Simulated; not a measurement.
CsCl (Fm-3m) from a database of computed structures, relaxed with r2SCAN in a PAW code. The symmetry is Fm-3m (No. 225, cubic); a = 7.004 Å in the conventional setting, 42.95 Å³ an atom. Around Cs lie 6 Cl at 3.50 Å; around Cl lie 6 Cs at 3.50 Å.

The axes x, y and z are those of this cell:
```xyz
2
Lattice="0.0000 3.5021 3.5021 3.5021 0.0000 3.5021 3.5021 3.5021 0.0000" Properties=species:S:1:pos:R:3 pbc="T T T"
Cs    0.0000    0.0000    0.0000
Cl    3.5021    3.5021    3.5021
```

Unstrained: With PBE the valence top lies at X and the conduction bottom at Γ, 4.926 eV higher; the smallest vertical gap, at Γ, is 4.947 eV. With r2SCAN the valence top lies at X and the conduction bottom at Γ, 5.486 eV higher; the smallest vertical gap, at Γ, is 5.511 eV. HSE06 gives an indirect gap of 6.170 eV, from X to Γ; the least direct gap is 6.198 eV at Γ. Meshes: PBE 6×6×6, r2SCAN 6×6×6, HSE06 4×4×4. Strains are changes of length per length. After each strain the atoms were relaxed again with r2SCAN within the symmetry that the strain leaves, so tilts or polar shifts that break it weren't tested; points keep the names that they have in the unstrained zone. (Simulation; spin polarisation is off.)

Question: Apply uniaxial +2.06 % along x, other directions held. How far does the gap move, against the unstrained cell?

Answer: PBE: the gap goes from 4.926 to 4.850 eV (-0.076 eV). r2SCAN: the gap goes from 5.486 to 5.410 eV (-0.076 eV). HSE06: the gap goes from 6.170 to 6.091 eV (-0.079 eV). The r2SCAN energy rises by 1.7 meV an atom.

Question: Apply epitaxial -1.81 % in the xy plane, free normal strain +0.54 %. How far does the gap move, against the unstrained cell?

Answer: PBE: the gap goes from 4.926 to 4.978 eV (+0.052 eV). r2SCAN: the gap goes from 5.486 to 5.533 eV (+0.047 eV). HSE06: the gap goes from 6.170 to 6.216 eV (+0.046 eV). The r2SCAN energy rises by 3.7 meV an atom.

Question: Estimate what uniaxial -3.97 % along y, other directions held does to the gap.

Answer: PBE: the gap goes from 4.926 to 4.925 eV (-0.001 eV). r2SCAN: the gap goes from 5.486 to 5.475 eV (-0.011 eV). HSE06: the gap goes from 6.170 to 6.160 eV (-0.010 eV). The r2SCAN energy rises by 8.9 meV an atom.

Question: Apply biaxial +3.29 % in x and y, z held. How far does the gap move, against the unstrained cell?

Answer: PBE: the gap goes from 4.926 to 4.706 eV (-0.220 eV). r2SCAN: the gap goes from 5.486 to 5.267 eV (-0.219 eV). HSE06: the gap goes from 6.170 to 5.939 eV (-0.231 eV). The r2SCAN energy rises by 9.3 meV an atom.

Spin-orbit coupling is left out.

The meshes of the hybrids are coarse, so their gaps aren't converged to the digits shown.

Wall-clock times with 2 atoms in the input: PBE single point (5 runs), 0.7 to 1 s each; r2SCAN single point (5 runs), 1.6 to 2.3 s each; HSE06 single point (5 runs), 20 to 24 s each. They ran on 4 threads of Arm Neoverse V1. Launch command: `dft run input.yaml --threads 4 --pin off --max-ram 5529MiB --backend cpu --events-out ev --progress --plain --runs-dir out`. Each time covers all that its run computed. The hosts were shared with other jobs. The program was a development build.
